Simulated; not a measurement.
# SiC (Moissanite 3C) (F-43m): notebook

One crystal, SiC (Moissanite 3C), is run at these levels: HISS; tasks: band structure, single point, equation of state.

All numbers are computed with an electronic-structure code; they aren't measurements. Logs are shortened: lines on timing, memory, paths and dates and some standing lists are left out, and cuts for length are marked.

**Measured values to compare with.**

From “Insight into the structural, elastic and electronic properties of a new orthorhombic 6O-SiC polytype”, 2020, pmc:7200658, for a bulk crystal of SiC: band gap 2.4 eV (indirect).

The results are compared with them further down.

## (1) The structure

The structure is cubic, space group F-43m (No. 216). Conventional cell: a = 4.358 Å, b = 4.358 Å, c = 4.358 Å, α = 90.00°, β = 90.00°, γ = 90.00°. Si (site symmetry -43m) has 4 C at 1.89 Å as nearest neighbours. C (site symmetry -43m) is surrounded by 4 Si at 1.89 Å.

## (2) Band structure, HISS

Input file input.yaml:

```yaml
crystal:
  lattice:
    - [0.0, 2.179, 2.179]
    - [2.179, 0.0, 2.179]
    - [2.179, 2.179, 0.0]
  atoms:
    - { symbol: Si, position: [0.0, 0.0, 0.0] }
    - { symbol: C, position: [0.75, 0.75, 0.75] }
hamiltonian:
  xc: hiss
  pseudopotentials: { kind: paw }
kpoints:
  mp_grid: { grid: [6, 6, 6] }
  band_path:
    path:
      - [[0.0, 0.0, 0.0], [0.5, 0.0, 0.5], [0.5, 0.25, 0.75], [0.375, 0.375, 0.75], [0.0, 0.0, 0.0], [0.5, 0.5, 0.5], [0.625, 0.25, 0.625], [0.5, 0.25, 0.75], [0.5, 0.5, 0.5], [0.375, 0.375, 0.75]]
      - [[0.625, 0.25, 0.625], [0.5, 0.0, 0.5]]
    npoints: 4
scf:
  occupations: { method: fermi_dirac, width: 0.05 }
  exx: { singularity: none }
  n_extra_bands: 6
output:
  forces: true
  stress: true
  eigenvalues: true
  fatbands: false
```

Potentials or basis: built-in PAW.

Started as:

```console
$ dft run input.yaml --threads 2 --pin off --max-ram 5632MiB --backend cpu --events-out ev --progress --plain --runs-dir out
```

Log:

```text
Warning: output.stress: scf.convergence.dr2_threshold = 1e-7 eV (the SCF's general default) is looser than the 2e-10 eV advised for a printed stress (1e-10 eV for each atom of the cell: 2). What an SCF threshold leaves in a stress goes as its square root, and in the free energy as the threshold itself, and one threshold admits the most on a small cell: of the crystals measured, under no hybrid functional and no lock of the moments, on runs that ended without the residual-converged pass, on stresses that held no estimate of that error, the worst erred by over 100 MPa in a component at 1e-7 eV an atom and by under 5 at 1e-10. Set scf.convergence.dr2_threshold to 2e-10 eV or tighter. The threshold is an SCF's pass mark: one that does not reach it within its budget of iterations ends unconverged, or closes short of it on a stop that the run arms, and scf.convergence.dr2_threshold's page says what that costs each kind of run
Warning: output.stress: scf.exx.energy_threshold = 1e-6 eV is looser than the 2e-8 eV advised for a stress under a hybrid functional (1e-8 eV for each atom of the cell: 2). Every SCF of the exchange loop can meet its threshold on dr2 while the loop round them stops early: no threshold on dr2 bounds what that leaves in the stress. Set scf.exx.energy_threshold to 2e-8 eV or tighter. The threshold is the loop's pass mark: a loop that does not reach it within its budget of cycles ends unconverged, and scf.exx.energy_threshold's page has the law
Warning: RAYON_NUM_THREADS=2 ignored (pool sized by the plan → 2); use --threads N
scf.n_extra_bands = 6 over 4 filled bands (N_el = 8.0): the run solves 10 bands
Engine: dft, x86_64-unknown-linux-gnu
Pseudopotentials: kind: paw
Pseudopotential: Si, paw, valence charge 4, recommended cutoff 420 eV (normal), Si.paw
Pseudopotential: C, paw, valence charge 4, recommended cutoff 420 eV (normal), C.paw
Functional definition: HISS
  parameter a = 0.6
  parameter omega_sr = 0.84/bohr
  parameter omega_lr = 0.20/bohr
  exchange = wpbe_x - a*(pbe_x_sr(omega_lr) - pbe_x_sr(omega_sr)) + a*(exact_x_sr(omega_lr) - exact_x_sr(omega_sr))
  correlation = pbe_c
Crystal: 2 atoms, lattice volume = 20.692 Å³
Basis set: ecut = 420 eV, 411 PW (Γ), exchange–correlation on 48×48×48 points (8 copies of the dense FFT grid, shifted against one another)
Bands: 10, of which v1, the nominal top of the filled ones, is band 4 counted from 1 (3 counted from 0)
Symmetry: 24 space group operations
Space group: F-43m (ITA 216), of the structure as read, at distance tolerance 2.7e-5 Å
k-points: 16 of 216 (time reversal used)
Non-local potential: Si, projectors of the file, l = 0: 2, l = 1: 2, l = 2: 2
Non-local potential: C, projectors of the file, l = 0: 2, l = 1: 2, l = 2: 1
PAW form: soft (Blöchl's): semilocal exchange-correlation on the pseudo side does not see the compensation charge
PAW frozen core: Si, regenerated for the run's functional, and the local potential with it (the file was generated under x = pbe(κ = 0.804, μ = 0.2195149727645171), c = pbe(β = 0.06672455060314922))
PAW frozen core: C, regenerated for the run's functional, and the local potential with it (the file was generated under x = pbe(κ = 0.804, μ = 0.2195149727645171), c = pbe(β = 0.06672455060314922))
PAW one-centre angular grid: Si, 110 points (default); XC on 64 Gauss nodes
PAW one-centre angular grid: C, 110 points (default); XC on 64 Gauss nodes
Initial density: superposition of atomic densities (neutral atoms: chi_scale 0, normalization atom), corrected by the library's trained network
Initial wavefunctions: pseudopotential atomic-orbital guess
Functional: x = wpbeh, c = pbe(β = 0.06672455060314922), warm-up for x = wpbeh + 0.6 (exact − pbe) at middle range (ω = 1.5873699446856468 to 0.37794522492515403 Å⁻¹), c = pbe(β = 0.06672455060314922)
SCF iter   1: F=—  HF=-887.844702 eV  |F-HF|=—  |Δ(HF+E_count)|=         —  Δρ=1.82e-3  dr2=6.19e-4  ethr=1.77e-3  ⟨swp⟩=7.0  Hψ=779  notcnv=0
preconditioner: auto → none  [insulator: Δε(μ)=1.437 eV  Ē_g=16.277 eV  σ=0.050 eV  W_gap=1.00  n_scr=0 (ndim 8)  ℏωp=23.1 eV  f_vac=0.000  D(μ)=0.00/eV (n_scr^D=0)]
SCF iter   2: F=-887.844736 eV  HF=-887.844707 eV  |F-HF|=2.91e-5  |Δ(HF+E_count)|=   4.33e-6  Δρ=7.87e-4  dr2=9.84e-5  ethr=7.74e-6  ⟨swp⟩=2.8  Hψ=265  notcnv=0  defer=10
SCF 1 stopped early in 2 iterations: F = -887.844736 eV  dr2 = 9.84e-5
Initial density: handed on by an earlier stage of this run
Initial wavefunctions: those handed on with the density
Functional: x = wpbeh + 0.6 (exact − pbe) at middle range (ω = 1.5873699446856468 to 0.37794522492515403 Å⁻¹), c = pbe(β = 0.06672455060314922)
Exchange kernel: α = 0.0000 at short range, 0.6000 at middle range (ω = 1.5874, 0.3779 Å⁻¹), several ranges, finite q→0 limit: no correction, no radius, q-mesh 6×6×6, nearest image of the exchange supercell L = 18.49 Å, pair-density grid 15×15×15, without the augmentation charges, whose exchange is taken in its separable form by FFT convolution over the k-point mesh (sized by the pseudopotential files, 18×18×18 at the most), smooth part of the exact exchange by density-matrix convolution
Frozen-core exchange: fock
SCF iter   1: F=—  HF=-889.115682 eV  |F-HF|=—  |Δ(HF+E_count)|=         —  Δρ=7.71e-3  dr2=1.22e-2  ethr=1.23e-5  ⟨swp⟩=6.1  Hψ=731  notcnv=0
preconditioner: auto → none  [insulator: Δε(μ)=2.712 eV  Ē_g=19.541 eV  σ=0.050 eV  W_gap=1.00  n_scr=0 (ndim 8)  ℏωp=23.1 eV  f_vac=0.000  D(μ)=0.00/eV (n_scr^D=0)]
SCF iter   2: F=—  HF=-889.111521 eV  |F-HF|=—  |Δ(HF+E_count)|=   4.16e-3  Δρ=3.70e-3  dr2=2.62e-3  ethr=1.23e-5  ⟨swp⟩=3.0  Hψ=380  notcnv=0
SCF iter   3: F=—  HF=-889.119137 eV  |F-HF|=—  |Δ(HF+E_count)|=   7.62e-3  Δρ=2.09e-3  dr2=9.09e-4  ethr=1.23e-5  ⟨swp⟩=3.0  Hψ=283  notcnv=0
iter 4 solved again at ethr=1.46e-7 eV; its pass at ethr=1.02e-5 eV (dr2=1.17e-5 eV) is discarded
SCF iter   4: F=—  HF=-889.118833 eV  |F-HF|=—  |Δ(HF+E_count)|=   3.04e-4  Δρ=3.24e-4  dr2=4.37e-5  ethr=1.46e-7  ⟨swp⟩=3.0  Hψ=507  notcnv=0
SCF iter   5: F=—  HF=-889.118971 eV  |F-HF|=—  |Δ(HF+E_count)|=   1.38e-4  Δρ=2.35e-4  dr2=1.63e-5  ethr=1.46e-7  ⟨swp⟩=3.0  Hψ=283  notcnv=0
SCF iter   6: F=-889.118964 eV  HF=-889.118966 eV  |F-HF|=1.53e-6  |Δ(HF+E_count)|=   4.76e-6  Δρ=2.74e-5  dr2=3.05e-6  ethr=1.46e-7  ⟨swp⟩=2.6  Hψ=248  notcnv=0
SCF 2 stopped early in 6 iterations: F = -889.118964 eV  dr2 = 3.05e-6
hybrid outer 1: dexx = +8.992e-3 eV, tail = 4.47e-6 eV
Exchange kernel: α = 0.0000 at short range, 0.6000 at middle range (ω = 1.5874, 0.3779 Å⁻¹), several ranges, finite q→0 limit: no correction, no radius, q-mesh 6×6×6, nearest image of the exchange supercell L = 18.49 Å, pair-density grid 15×15×15, without the augmentation charges, whose exchange is taken in its separable form by FFT convolution over the k-point mesh (sized by the pseudopotential files, 18×18×18 at the most), smooth part of the exact exchange by density-matrix convolution
Frozen-core exchange: fock
SCF iter   1: F=—  HF=-889.118924 eV  |F-HF|=—  |Δ(HF+E_count)|=         —  Δρ=1.56e-5  dr2=2.37e-8  ethr=2.79e-7  ⟨swp⟩=5.1  Hψ=491  notcnv=0
preconditioner: auto → none  [insulator: Δε(μ)=2.752 eV  Ē_g=19.538 eV  σ=0.050 eV  W_gap=1.00  n_scr=0 (ndim 8)  ℏωp=23.1 eV  f_vac=0.000  D(μ)=0.00/eV (n_scr^D=0)]
SCF iter   2: F=-889.118924 eV  HF=-889.118924 eV  |F-HF|=1.62e-9  |Δ(HF+E_count)|=   1.83e-8  Δρ=7.05e-6  dr2=8.28e-9  ethr=2.14e-10  ⟨swp⟩=3.2  Hψ=293  notcnv=0
SCF 3 converged in 2 iterations: F = -889.118924 eV  dr2 = 8.28e-9
  Residual-converged pass: ⟨swp⟩=2.9  Hψ=262  notcnv=0  max |occ|·‖R‖ = 2.4e-6 eV (tolerance 2.4e-6 eV)  dr2=8.28e-9  dr2_onsite=4.52e-10  max |Δocc| = 7.8e-23
hybrid outer 2: dexx = +4.343e-8 eV, tail = 1.82e-8 eV, Δε = 6.11e-4 eV (about 5.00e-5 eV left of the loop's levels)
NSCF: frozen V_eff on 42 k-points
hybrid SCF converged: 2 outer / 8 inner (+2 warm-up), last move |dexx| = 4.34e-8 eV, tail = 1.82e-8 eV
Stability not checked: this state was not tested for a lower state beside it, because the functional holds exact exchange (a hybrid, or Hartree-Fock), whose exchange loop this test does not read (fock_operator; see scf.lower_state_search)
Free energy (F): -889.118924 eV
Frozen-core exchange: fock
Harris-Foulkes:  -889.118924 eV  (|F-HF|=1.62e-9)
Internal energy: -889.118924 eV  (E = F + TS)
E sigma→0 (E₀):  -889.118924 eV
Fermi energy:    9.906291 eV
--- Per-component energies (eV) ---
  E_band       = 13.332824
  E_kinetic    = 136.372483
  E_local      = -104.173282  (includes V_loc(G=0)·N_el)
  E_nonlocal   = 50.300134
  E_hartree    = 32.736288
  E_xc         = -78.792531
  E_vxc        = -82.565727  (∫ρ·V_xc dr)
  E_exx        = -21.439726  (= α·E_x^exact, valence–valence)
  E_paw        = -619.324262  (= ΣΔE_a)
  E_vpaw       = -9.194043  (= ΣTr[D̂ρ^β])
  E_aug_tail   = 0.000011  (compensation charges beyond the density's cutoff)
  E_ewald      = -284.783780
  E_core_change = -0.014259  (= ΣΔE_core)
  E_smearing   = -0.000000  (= −TS)
  E_closure    = 0.000000  (closes the sum)
  Σ components = -889.118924   (vs F -889.118924, Δ=0.00e0)
--- Forces (eV/Å), atoms counted from 1 ---
  atom   1  Si    -0.00000000     0.00000000     0.00000000
  atom   2  C      0.00000000    -0.00000000     0.00000000
  max |Σ_I F_I| component: 2.22e-16 eV/Å
--- Stress (GPa, compression-positive) ---
       -4.797290       0.000000      -0.000000
       -0.000000      -4.797290       0.000000
       -0.000000       0.000000      -4.797290
  P = ⅓ Tr σ = -4.7973 GPa (-47.973 kbar)
--- Band table (eV; the first three rows and the last of 16) ---
  k-point 0: bands = ["-9.6604", "8.5300", "8.5300", "8.5300", "16.9476", "17.8061", "17.8061", "17.8061", "25.4521", "25.4521"]
  k-point 1: bands = ["-9.0252", "5.8705", "8.1536", "8.1536", "16.8839", "18.3990", "18.3990", "19.1335", "23.7738", "23.7738"]
  k-point 2: bands = ["-7.2339", "1.4383", "7.5503", "7.5503", "16.1553", "18.1679", "18.1679", "20.8605", "25.2832", "25.2832"]
  k-point 15: bands = ["-3.6576", "0.1380", "3.3843", "3.6363", "14.0994", "17.5097", "21.8369", "23.2763", "25.6910", "29.1115"]
```

It took 41 s on 2 threads of Intel Xeon 6975P-C (Granite Rapids), shared host; peak memory 0.71 GiB.

What came out:

```yaml
Free_energy: -889.1189 eV
Pressure: -4.8 GPa
Band_gap_on_the_k_mesh: 2.75 eV, indirect (least direct gap 6.45 eV)
Band_gap_along_the_path: 2.75 eV, indirect (least direct gap 6.45 eV)
```

Levels at the corners of the path, in eV from the valence-band top:
| point | band 2 | band 3 | band 4 | band 5 | band 6 | band 7 |
| --- | --- | --- | --- | --- | --- | --- |
| Γ | 0.00 | 0.00 | 0.00 | 8.42 | 9.28 | 9.28 |
| X | -8.99 | -3.70 | -3.70 | 2.75 | 5.94 | 16.99 |
| W | -8.08 | -5.69 | -5.22 | 6.90 | 11.73 | 11.76 |
| K | -8.37 | -6.27 | -3.00 | 4.65 | 9.75 | 14.43 |
| Γ | 0.00 | 0.00 | 0.00 | 8.42 | 9.28 | 9.28 |
| L | -9.83 | -1.23 | -1.23 | 7.36 | 9.16 | 9.16 |
| U | -8.37 | -6.27 | -3.00 | 4.65 | 9.75 | 14.43 |
| W | -8.08 | -5.69 | -5.22 | 6.90 | 11.73 | 11.76 |
| L | -9.83 | -1.23 | -1.23 | 7.36 | 9.16 | 9.16 |
| K | -8.37 | -6.27 | -3.00 | 4.65 | 9.75 | 14.43 |
| U | -8.37 | -6.27 | -3.00 | 4.65 | 9.75 | 14.43 |
| X | -8.99 | -3.70 | -3.70 | 2.75 | 5.94 | 16.99 |

Caveat: the PAW data sets come from PBE, with cores solved anew for the run's functional, which leaves a small shift of forces and pressure; the thresholds are loose for stress.

(Part 1 of 2 ends here.)
